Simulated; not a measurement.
# Sr₃ScB₃O₉: field gradients at two levels of theory

Cell: a Materials Project structure (computed, not necessarily an observed phase), atoms as given.

Space group R-3:H (No. 148); a = 12.1252, c = 9.2077 Å, γ = 120.00°.

```
site  Wyckoff  site symmetry       x       y       z
  Sr      18f              1  0.1956  0.9025  0.6422
 Sc7       3a            -3.  0.0000  0.0000  0.0000
 Sc8       3b            -3.  0.0000  0.0000  0.5000
   B      18f              1  0.9428  0.8066  0.7664
 O15      18f              1  0.2998  0.7881  0.5268
 O17      18f              1  0.0747  0.6726  0.4810
 O23      18f              1  0.8882  0.0533  0.6198
```

One atom of each set is listed; the run and its k-mesh use a cell of 32 atoms with edges of 7.64, 7.64, 7.64 Å.

First run. Level of theory: DFT, PBE, plane waves and PAW, scalar-relativistic, 420 eV cutoff, Γ-centred 4×4×4 k-points, Fermi–Dirac smearing 0.02 eV.

```csv
site,V_zz (10²¹ V/m²),η
Sr,-4.31,0.49
Sc7,-1.30,0.00
Sc8,1.15,0.00
B,2.57,0.17
O15,-5.79,0.75
O17,-6.11,0.44
O23,-5.53,0.79
```

Second run. The same atoms and settings, except that the functional is r2SCAN and the cutoff is 500 eV.

Task: Given the first result, estimate the second.

Result: 

```json
{"site": "Sr", "V_zz": "-4.42", "η": "0.51", "change of V_zz": "-0.11"}
{"site": "Sc7", "V_zz": "-1.27", "η": "0.00", "change of V_zz": "+0.03"}
{"site": "Sc8", "V_zz": "1.19", "η": "0.00", "change of V_zz": "+0.04"}
{"site": "B", "V_zz": "2.70", "η": "0.17", "change of V_zz": "+0.13"}
{"site": "O15", "V_zz": "-5.99", "η": "0.76", "change of V_zz": "-0.20"}
{"site": "O17", "V_zz": "-6.24", "η": "0.46", "change of V_zz": "-0.13"}
{"site": "O23", "V_zz": "-5.66", "η": "0.78", "change of V_zz": "-0.13"}
```

The largest change of V_zz is on O15, from -5.79 to -5.99. In per cent, |V_zz| changes by +3 on Sr, -3 to +4 on Sc, +5 on B, +2 to +3 on O (all sites that start above 0.5).

Without spin–orbit coupling (the program notes it for Sr) the gradients can shift by some per cent, and by up to a factor of two, as the program warns.
For the first run: The largest force is 0.3 eV/Å, so the atoms aren't at the calculated equilibrium and relaxing them would move these values.

Cost: of two timed runs behind this (inputs of 32 atoms), the shorter took 1.7 min of wall time and the longer 3.4 min, on one thread of Arm Neoverse V1. Launch command: `dft run input.yaml --threads 1 --pin off --max-ram 2560MiB --backend cpu --events-out ev --progress --plain --runs-dir out`. The hosts were shared, so the times are rough. The program was a development build.
